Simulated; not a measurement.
# Trial structures of Rb₂PtF₆

Rb₂PtF₆ was placed in 4 structures, taken from a database of computed structures, borrowed from other compounds or built from prototypes, and relaxed with PBEsol and then r2SCAN+rVV10 in a PAW code, symmetry kept. Energies are static, from a final single point; gaps are the least over its mesh and special points. Computed values for non-magnetic cells; some structures come from databases, others from prototypes and may be hypothetical.

```tsv
start	ends in	volume (Å³/atom)	energy, r2SCAN+rVV10 (meV/atom)	gap, r2SCAN+rVV10 (eV)	shaken (PBEsol)
Ba2ZnF6 type (No. 139)	I4/mmm	17.59	461	metal	not tested
database cell P-3m1 (9 atoms)	P-3m1	15.65	0	3.23	not tested
Li2ZrF6 type (No. 162)	P-31m	18.71	103	3.32	not tested
Ba2SrI6 type (No. 189)	P-62m	14.99	708	metal	not tested
```
Energies count from the lowest cell; the last column tells what a randomly displaced small cell does when relaxed without symmetry, which tests only the distortions that fit it.

Of the symmetric cells the lowest is the one started from database cell P-3m1 (9 atoms), which ends in P-3m1 (No. 164), 103 meV an atom below the next (Li2ZrF6 type (No. 162)). Other structures, not tried here, could lie lower.

The cells in order of energy (the first three):
- database cell P-3m1 (9 atoms): P-3m1, 15.65 Å³ an atom. Around Rb lie 12 F at 2.89–2.98 Å; around Pt lie 6 F at 1.95 Å; around F lie 1 Pt at 1.95 Å and 4 Rb at 2.89–2.98 Å.
- Li2ZrF6 type (No. 162): P-31m, 18.71 Å³ an atom. Around Rb lie 6 F at 2.75 Å; around Pt lie 6 F at 1.94 Å; around F lie 1 Pt at 1.94 Å and 2 Rb at 2.75 Å.
- Ba2ZnF6 type (No. 139): I4/mmm, 17.59 Å³ an atom. Rb is surrounded by 8 F at 2.66–3.09 Å; Pt is surrounded by 6 F at 1.94–2.04 Å; F is surrounded by 1 Pt at 1.94 Å and 4 Rb at 3.09 Å; F is surrounded by 2 Pt at 2.04 Å; F is surrounded by 4 Rb at 2.66 Å.

The lowest symmetric cell:
```yaml
crystal:
  lattice:
    - [5.88966, 0.00000, 0.00000]
    - [-2.94483, 5.10059, 0.00000]
    - [0.00000, 0.00000, 4.68724]
  atoms:
    - { symbol: Rb, position: [0.33333, 0.66667, 0.71200] }
    - { symbol: Rb, position: [0.66667, 0.33333, 0.28800] }
    - { symbol: Pt, position: [0.00000, 0.00000, 0.00000] }
    - { symbol: F, position: [0.83962, 0.16038, 0.77512] }
    - { symbol: F, position: [0.83962, 0.67924, 0.77512] }
    - { symbol: F, position: [0.32076, 0.16038, 0.77512] }
    - { symbol: F, position: [0.16038, 0.83962, 0.22488] }
    - { symbol: F, position: [0.16038, 0.32076, 0.22488] }
    - { symbol: F, position: [0.67924, 0.83962, 0.22488] }
```

Spin-orbit coupling is left out, which matters wherever the heavy atoms make up the band edges.

Wall time of the runs with 9 atoms in the input: r2SCAN+rVV10 single point (4 runs), 12 to 47 s each; PBEsol relaxation (4 runs), 17 s to 2.1 min each; r2SCAN+rVV10 relaxation (4 runs), 52 s to 2.4 min each. They ran on 4 threads of Arm Neoverse V1 or Arm Neoverse V2. Launch command: `dft run input.yaml --threads 4 --pin off --max-ram 4608MiB --backend cpu --events-out ev --progress --plain --runs-dir out`. Each time covers all that its run computed. The hosts were shared, so the times are rough. The program was a development build.
